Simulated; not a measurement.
# AlAg: reference runs

Aim: a first look at AlAg with PBE, on the cell as given.

Everything below comes from runs of the program. Logs are shortened: lines on timing, memory, paths and dates and some standing lists are left out, and cuts for length are marked.

**1. The cell of the first run**

The cell holds a slab with vacuum, 6 atoms: a = 2.926 Å, b = 2.926 Å, c = 26.069 Å, α = 90.00°, β = 90.00°, γ = 120.00°.

**2. Single point, PBE (the (0 0 1) slab of AlAg, cut from the database cell, not relaxed)**

input.yaml

```yaml
crystal:
  lattice:
    - [2.9263865524, 0.0, 0.0]
    - [-1.4631932762, 2.5343250957, 0.0]
    - [0.0, 0.0, 26.069011075]
  atoms:
    - { symbol: Al, position: [0.0, 0.0, 0.2876979099] }
    - { symbol: Ag, position: [0.66666667, 0.33333334, 0.372618746] }
    - { symbol: Al, position: [0.0, 0.0, 0.457539582] }
    - { symbol: Ag, position: [0.66666667, 0.33333334, 0.542460418] }
    - { symbol: Al, position: [0.0, 0.0, 0.627381254] }
    - { symbol: Ag, position: [0.66666667, 0.33333334, 0.7123020901] }
hamiltonian:
  xc: pbe
  pseudopotentials: { kind: paw }
kpoints:
  mp_grid: { grid: [10, 10, 1] }
scf:
  occupations: { method: fermi_dirac, width: 0.05 }
output:
  forces: true
  eigenvalues: true
efield:
  axis: 3
  dipole_correction: true
  ramp_width: 0.04
```

Potentials or basis: built-in PAW.

On the command line:

```
$ dft run input.yaml --threads 4 --pin off --max-ram 11264MiB --backend cpu --events-out ev --progress --plain --runs-dir out
```

The log of the run:

```text
Warning: RAYON_NUM_THREADS=4 ignored (pool sized by the plan → 4); use --threads N
Engine: dft, aarch64-unknown-linux-gnu
Pseudopotentials: kind: paw
Pseudopotential: Al, paw, valence charge 3, recommended cutoff 420 eV (normal), Al.paw
Pseudopotential: Ag, paw, valence charge 19, recommended cutoff 420 eV (normal), Ag.paw
Functional definition: PBE
  parameter kappa = 0.804
  parameter beta = 0.06672455060314922
  exchange = pbe_x(kappa = kappa, mu = beta*pi^2/3)
  correlation = pbe_c(beta = beta)
Crystal: 6 atoms, lattice volume = 193.339 Å³
Basis set: ecut = 420 eV, 3747 PW (Γ), exchange–correlation on 40×40×360 points (8 copies of the dense FFT grid, shifted against one another)
Bands: 40, of which v1, the nominal top of the filled ones, is band 33 counted from 1 (32 counted from 0)
Symmetry: 6 space group operations
Space group: P3m1 (ITA 156), of the structure as read, at distance tolerance 5.8e-5 Å
k-points: 14 of 100 (time reversal used)
Non-local potential: Al, projectors of the file, l = 0: 2, l = 1: 2, l = 2: 1
Non-local potential: Ag, projectors of the file, l = 0: 3, l = 1: 2, l = 2: 2, l = 3: 1
PAW form: soft (Blöchl's): semilocal exchange-correlation on the pseudo side does not see the compensation charge
PAW one-centre angular grid: Al, 110 points (default); XC on 64 Gauss nodes
PAW one-centre angular grid: Ag, 590 points (default); XC on 64 Gauss nodes
Initial density: superposition of atomic densities (neutral atoms: chi_scale 0, normalization atom), corrected by the library's trained network
Initial wavefunctions: pseudopotential atomic-orbital guess
Functional: x = pbe(κ = 0.804, μ = 0.2195149727645171), c = pbe(β = 0.06672455060314922)
SCF iter   1: F=—  HF=-24383.600416 eV  |F-HF|=—  |Δ(HF+E_count)|=         —  Δρ=2.94e-3  dr2=7.70e-1  ethr=1.77e-3  p=-0.035 e·Å  D=-3.29e-2 V/Å  ΔV_dip=0.86 eV  dr2_dipole=6.65e-1  V_vac-E_F(+/−)=4.95/4.09 eV  ⟨swp⟩=9.1  Hψ=2649  notcnv=0  defer=1
efield: sawtooth ramp at fractional position 0.9800 (placed from the atoms, in the widest stretch of the axis that holds none; the zero of the levels goes with the place), width 0.0400; the density the first Hamiltonian is built on has a dipole p = -0.035 e·Å; the dipole correction subtracts the counter field D = -3.29e-2 V/Å, which shifts the + side's vacuum level by +0.86 eV against the − side's; the planar-averaged density in the ramp window peaks in size at 5.4e-5 e/Å³
preconditioner: auto → LDOS  [metal: Δε(μ)=0.130 eV  Ē_g=7.870 eV  σ=0.050 eV  W_gap=0.44  n_scr=18 (ndim 8)  ℏωp=17.3 eV  f_vac=0.436  D(μ)=1.61/eV (n_scr^D=10)  β→1.0]
SCF iter   2: F=—  HF=-24383.607566 eV  |F-HF|=—  |Δ(HF+E_count)|=   7.15e-3  Δρ=2.85e-3  dr2=7.14e-1  ethr=1.17e-3  p=-0.010 e·Å  D=-9.81e-3 V/Å  ΔV_dip=0.26 eV  dr2_dipole=4.59e-1  V_vac-E_F(+/−)=4.66/4.41 eV  ⟨swp⟩=1.4  Hψ=686  notcnv=0  defer=11
SCF iter   3: F=—  HF=-24383.592704 eV  |F-HF|=—  |Δ(HF+E_count)|=   1.49e-2  Δρ=4.56e-4  dr2=4.83e-3  ethr=1.08e-3  p=-0.018 e·Å  D=-1.72e-2 V/Å  ΔV_dip=0.45 eV  dr2_dipole=3.30e-5  V_vac-E_F(+/−)=4.74/4.29 eV  ⟨swp⟩=1.4  Hψ=557  notcnv=0  defer=11
SCF iter   4: F=—  HF=-24383.593234 eV  |F-HF|=—  |Δ(HF+E_count)|=   5.30e-4  Δρ=4.47e-4  dr2=5.82e-4  ethr=7.31e-6  p=-0.018 e·Å  D=-1.68e-2 V/Å  ΔV_dip=0.44 eV  dr2_dipole=2.09e-4  V_vac-E_F(+/−)=4.71/4.27 eV  ⟨swp⟩=2.6  Hψ=1086  notcnv=0  defer=15
SCF iter   5: F=—  HF=-24383.593169 eV  |F-HF|=—  |Δ(HF+E_count)|=   6.57e-5  Δρ=2.21e-4  dr2=1.33e-4  ethr=8.81e-7  p=-0.017 e·Å  D=-1.62e-2 V/Å  ΔV_dip=0.42 eV  dr2_dipole=3.80e-5  V_vac-E_F(+/−)=4.70/4.28 eV  ⟨swp⟩=2.1  Hψ=932  notcnv=0  defer=15
SCF iter   6: F=—  HF=-24383.593155 eV  |F-HF|=—  |Δ(HF+E_count)|=   1.36e-5  Δρ=3.72e-5  dr2=1.35e-5  ethr=2.02e-7  p=-0.017 e·Å  D=-1.58e-2 V/Å  ΔV_dip=0.41 eV  dr2_dipole=1.42e-7  V_vac-E_F(+/−)=4.70/4.28 eV  ⟨swp⟩=2.1  Hψ=885  notcnv=0  defer=15
SCF iter   7: F=—  HF=-24383.593078 eV  |F-HF|=—  |Δ(HF+E_count)|=   7.71e-5  Δρ=2.16e-5  dr2=1.68e-6  ethr=2.04e-8  p=-0.017 e·Å  D=-1.56e-2 V/Å  ΔV_dip=0.41 eV  dr2_dipole=4.22e-8  V_vac-E_F(+/−)=4.69/4.28 eV  ⟨swp⟩=2.0  Hψ=835  notcnv=0  defer=15
SCF iter   8: F=—  HF=-24383.593078 eV  |F-HF|=—  |Δ(HF+E_count)|=   7.47e-8  Δρ=6.90e-6  dr2=2.17e-7  ethr=2.54e-9  p=-0.017 e·Å  D=-1.55e-2 V/Å  ΔV_dip=0.40 eV  dr2_dipole=8.11e-8  V_vac-E_F(+/−)=4.69/4.28 eV  ⟨swp⟩=2.0  Hψ=829  notcnv=0  defer=15
SCF iter   9: F=-24383.593078 eV  HF=-24383.593078 eV  |F-HF|=3.97e-8  |Δ(HF+E_count)|=   2.54e-8  Δρ=4.61e-6  dr2=5.73e-8  ethr=1.52e-10  p=-0.017 e·Å  D=-1.55e-2 V/Å  ΔV_dip=0.40 eV  dr2_dipole=2.36e-8  V_vac-E_F(+/−)=4.69/4.28 eV  ⟨swp⟩=12.7  Hψ=2554  notcnv=0
SCF 1 converged in 9 iterations: F = -24383.593078 eV  dr2 = 5.73e-8
SCF converged after 9 iterations
Free energy (F): -24383.593078 eV
Harris-Foulkes:  -24383.593078 eV  (|F-HF|=3.97e-8)
Internal energy: -24383.575913 eV  (E = F + TS)
E sigma→0 (E₀):  -24383.584495 eV
Entropy (-TS):   -0.017165 eV (-2.861 meV/atom)
Fermi energy:    4.689139 eV
Dipole field:    D = -0.015248 V/Å  (p = -0.016292 e·Å, saw-weighted, corrected)
Work function:   Φ+ = 4.6844 eV   Φ− = 4.2869 eV
Levels:          The Fermi level and band energies are counted from a zero that moves with the ramp; work functions are not
--- Per-component energies (eV) ---
  E_band       = -1460.310768
  E_kinetic    = 1646.462176
  E_local      = -68791.379852  (includes V_loc(G=0)·N_el)
  E_nonlocal   = 267.674194
  E_hartree    = 33723.780695
  E_xc         = -673.336258
  E_vxc        = -791.038141  (∫ρ·V_xc dr)
  E_paw        = -13104.796714  (= ΣΔE_a)
  E_vpaw       = -1240.407381  (= ΣTr[D̂ρ^β])
  E_aug_tail   = 0.000953  (compensation charges beyond the density's cutoff)
  E_efield     = 0.000124  (sawtooth field / dipole correction)
  E_vefield    = 0.810384  (∫n·V_field dr)
  E_ewald      = 22548.018769
  E_smearing   = -0.017165  (= −TS)
  E_closure    = -0.000000  (closes the sum)
  Σ components = -24383.593078   (vs F -24383.593078, Δ=0.00e0)
--- Forces (eV/Å), atoms counted from 1 ---
  atom   1  Al    -0.00000000    -0.00000000    -0.45624601
  atom   2  Ag     0.00000000     0.00000000     0.32422331
  atom   3  Al     0.00000000    -0.00000000     0.04439622
  atom   4  Ag    -0.00000000     0.00000000    -0.07389574
  atom   5  Al     0.00000000    -0.00000000     0.24108343
  atom   6  Ag    -0.00000000     0.00000000    -0.07958391
  max |Σ_I F_I| component: 2.27e-5 eV/Å
--- Band table (eV; the first three rows and the last of 14) ---
  k-point 0: bands = ["-88.2921", "-88.2086", "-87.4689", "-51.8296", "-51.7447", "-51.6648", "-51.6648", "-51.5853", "-51.5853", "-50.9646", "-50.8757", "-50.8757", "-5.3825", "-4.8030", "-4.0161", "-2.4456", "-2.0667", "-1.5767", "-0.8096", "-0.8096", "-0.7372", "-0.7372", "-0.6999", "-0.0519", "-0.0519", "-0.0316", "-0.0316", "0.0238", "0.0238", "0.3632", "0.8333", "0.8333", "2.0617", "3.4872", "6.5143", "7.9629", "9.0103", "9.2601", "10.5199", "10.9651"]
  k-point 1: bands = ["-88.2913", "-88.2077", "-87.4680", "-51.8284", "-51.7435", "-51.6750", "-51.6674", "-51.5955", "-51.5879", "-50.9634", "-50.8858", "-50.8782", "-5.1510", "-4.5863", "-3.8241", "-2.2307", "-1.9086", "-1.3992", "-0.8885", "-0.8165", "-0.6816", "-0.6774", "-0.6049", "-0.3769", "-0.1054", "-0.0846", "-0.0600", "-0.0087", "0.0990", "0.6386", "0.7608", "0.8046", "2.3835", "3.8328", "6.7158", "8.1944", "9.2380", "9.4933", "10.7634", "11.1785"]
  k-point 2: bands = ["-88.2889", "-88.2054", "-87.4656", "-51.8252", "-51.7403", "-51.7016", "-51.6741", "-51.6221", "-51.5946", "-50.9603", "-50.9125", "-50.8850", "-4.4811", "-3.9724", "-3.2893", "-1.7912", "-1.6091", "-1.0671", "-0.9547", "-0.9165", "-0.8577", "-0.5831", "-0.3147", "-0.2419", "-0.1693", "-0.1604", "-0.0927", "-0.0111", "0.4137", "0.4541", "0.7331", "1.3992", "3.1625", "4.7157", "7.3014", "8.8267", "9.7874", "9.9714", "10.1348", "10.3959"]
  k-point 13: bands = ["-88.2818", "-88.1983", "-87.4585", "-51.8155", "-51.7484", "-51.7306", "-51.7286", "-51.6690", "-51.6492", "-50.9594", "-50.9507", "-50.9396", "-1.7881", "-1.5532", "-1.2776", "-1.2331", "-1.1557", "-1.1004", "-1.0456", "-0.8179", "-0.7136", "-0.6544", "-0.5953", "-0.3949", "0.0063", "0.1714", "0.3064", "2.5465", "2.7594", "2.8380", "4.2413", "4.4597", "4.4970", "4.8659", "4.9876", "5.7031", "6.0169", "7.2394", "8.0934", "8.6324"]
```

It took 2.6 s on 4 threads of Arm Neoverse V1, shared host; peak memory 0.49 GiB.

What came out:

```
Free energy                     : -24383.5931 eV
Largest force                   : 0.456 eV/Å
Band gap on the k mesh          : none (metal or under the smearing width)
Work function of the upper face : 4.68 eV
Work function of the lower face : 4.29 eV
Dipole across the slab          : -0.016 e·Å
```

Forces in eV/Å, atoms in the order of the input:
```
Al   0.000  0.000 -0.456
Ag   0.000  0.000  0.324
Al   0.000  0.000  0.044
Ag   0.000  0.000 -0.074
Al   0.000  0.000  0.241
Ag   0.000  0.000 -0.080
```

Levels at points of the mesh, in eV from the Fermi level:
| k point | band 29 | band 30 | band 31 | band 32 | band 33 | band 34 | band 35 | band 36 | band 37 | band 38 |
| --- | --- | --- | --- | --- | --- | --- | --- | --- | --- | --- |
| (0.00, 0.00, 0.00) | -4.67 | -4.33 | -3.86 | -3.86 | -2.63 | -1.20 | 1.83 | 3.27 | 4.32 | 4.57 |
| (0.00, -0.50, 0.00) | -2.98 | -2.87 | -2.20 | -1.80 | -1.38 | -0.27 | 1.41 | 1.67 | 2.37 | 3.01 |
